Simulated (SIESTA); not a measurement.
**NiI2 under changes of volume**

One of the cells (28.618 Å³/atom); the others are scaled copies at fixed shape and fractional positions:

```
I Ni
1.0
     1.94600    1.12352    6.54467
    -1.94600    1.12352    6.54467
     0.00000   -2.24705    6.54467
I Ni
2 1
Cartesian
  0.0000 0.0000 14.7255
  0.0000 0.0000 4.9085
  0.0000 0.0000 0.0000
```

| Item | Value |
| --- | --- |
| Program | SIESTA 5.4.2 |
| Functional | PBE |
| Potentials or basis | PseudoDojo 0.4 standard (PBE files) |
| Basis | DZP (energy shift 0.01 Ry) |
| Grid cutoff | 800 Ry |
| Energy shift | 0.01 Ry |
| k mesh | 6 × 6 × 6 |
| Occupations | fermi-dirac, width 0.05 eV |
| Spin | collinear spin, ferromagnetic start |
| Starting moments | [0.0, 0.0, 1.0] μB |

| volume (Å³/atom) | energy over the lowest point (meV/atom) | pressure (GPa) | moment (μB per cell) | gap on the mesh (eV) | largest force (eV/Å) |
| --- | --- | --- | --- | --- | --- |
| 26.901 | 0.00 | 0.5 | 1.97 | 0.09 | 0.634 |
| 27.473 | ? | ? | ? | ? | ? |
| 28.046 | 4.38 | -1.7 | 1.99 | 0.23 | 0.831 |
| 28.618 | 11.92 | -2.6 | 1.99 | 0.29 | 0.916 |
| 29.191 | 22.53 | -3.4 | 2.00 | 0.35 | 0.994 |
| 29.763 | 35.84 | -4.1 | 2.00 | 0.40 | 1.065 |
| 30.335 | 51.51 | -4.7 | 2.00 | 0.45 | 1.129 |

**Question.** What does the run at 27.473 Å³/atom give?

**Answer.** Energy over the lowest point 0.24 meV/atom; pressure -0.7 GPa; moment 1.98 μB per cell; gap on the mesh 0.17 eV; largest force 0.738 eV/Å.

Worked out: A Birch-Murnaghan fit of order 3 (a polynomial in V^(-2/3)) to the other rows has its minimum at 27.15 Å³/atom with B0 = V·E''(V) = 55 GPa and B' = 4.7 at fixed shape and positions, which overstates the stiffness. It gives 0.25 meV/atom at 27.473 Å³/atom, against the run's 0.24, and -dE/dV = -0.6 GPa, against -0.7. A straight line through the other rows of the moment, of slope 0.00874 μB per Å³/atom, gives 1.98 μB, against the run's 1.98.

Energies are extrapolated to zero smearing.

Caveats: semicore shells carry a single zeta, which can move pressures by several GPa and volumes by a few percent; spin-orbit coupling is left out, which moves the levels of the heavy elements; the basis of atomic orbitals isn't converged, which shifts pressures, moduli and gaps; forces of over 1 eV/Å show positions far from the minimum, so gaps and moduli don't describe the material at rest (some runs).

A mesh can miss the band edges.

Timing: 7 timed runs behind this (PBE single point; inputs of 3 atoms) needed 1.7 to 2.1 min of wall time each (median 1.8 min), on one thread of Arm Neoverse V2. Launch command of the longest: `siesta NiI2.fdf > NiI2.out 2>&1`. The hosts were shared with other jobs.
